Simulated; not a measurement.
MgAu: convergence with n extra bands

The system is MgAu.

```
Au Mg
1.0
     3.25900    0.00000    0.00000
     0.00000    3.25900    0.00000
     0.00000    0.00000    3.25900
Au Mg
1 1
Direct
  0.02195 0.02214 0.99012
  0.49242 0.51560 0.50015
```

The cell isn't the ideal one: atoms moved at random, drawn with an rms of 0.05 Å.

```yaml
Program: an electronic-structure code
Task: convergence study
Functional: LDA
Potentials_or_basis: built-in PAW
Cutoff: "420 eV (not typed: the program's choice for these potentials)"
k_mesh: 6 × 6 × 6
Occupations: gaussian, width 0.1 eV
Spin: no spin polarisation
```

These are the settings of the first run; the series varies n extra bands, with any setting tied to it.

Hardware: 2 threads of Arm Neoverse V2 (shared host).

| n extra bands | energy less the tightest run, at zero smearing (meV/atom) | SCF cycles | CPU time (s) | peak memory (GiB) |
| --- | --- | --- | --- | --- |
| 1 | 0.00 | 6 | 5.4 | 0.33 |
| 2 | 0.00 | 6 | 4.2 | 0.34 |
| 4 | 0.00 | 6 | 4.1 | 0.34 |
| 8 | 0.00 | 6 | 4.8 | 0.35 |
| 16 | 0.00 | 6 | 6.1 | 0.38 |
| 32 | 0.00 | 6 | 9.3 | 0.42 |

Against the tightest run, the energy stays within 1 meV/atom from 1 on. The tightest run that finished is the yardstick and may itself not be fully converged.

 The run has no spin-orbit coupling, so splittings on Au are missing.
